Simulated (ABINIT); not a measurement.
## SiO2 in ABINIT: convergence with nband

Crystal: SiO2.

```
CELL_PARAMETERS angstrom
5.06109 0.00000 0.00000
-2.53054 4.38303 0.00000
0.00000 0.00000 5.54050
ATOMIC_POSITIONS crystal
Si 0.50000 0.00000 0.00000
Si 0.50000 0.50000 0.33333
Si 0.00000 0.50000 0.66667
O 0.41726 0.20863 0.16667
O 0.79137 0.20863 0.83333
O 0.20863 0.41726 0.50000
O 0.58274 0.79137 0.16667
O 0.20863 0.79137 0.83333
O 0.79137 0.58274 0.50000
```

The cell comes from a database or a generator and needn't be the stable form of this composition.

* Program: ABINIT 10.8.3 (patched build)
* Task: single point
* Functional: PBE
* Potentials or basis: JTH PAW PBE v2.0
* Cutoff: 626 eV
* k mesh: 6 × 6 × 5
* Occupations: fermi-dirac, width 0.05 eV
* Spin: no spin polarisation

These are the settings of the first run; the series varies nband, with any setting tied to it.

Hardware: 4 MPI ranks on Arm Neoverse V1, with other jobs on the host.

```tsv
nband	energy less the tightest run, at zero smearing (meV/atom)	SCF cycles	CPU time (s)
25	0.00	16	180
26	0.00	17	200
27	0.00	17	200
29	0.00	15	190
30	0.00	15	200
34	0.00	13	200
40	0.00	13	230
```

Against the tightest run, the energy stays within 1 meV/atom from 25 on. The tightest run that finished is the yardstick and may itself not be fully converged.

Caveat, for the tightest run too: the atomic spheres overlap.
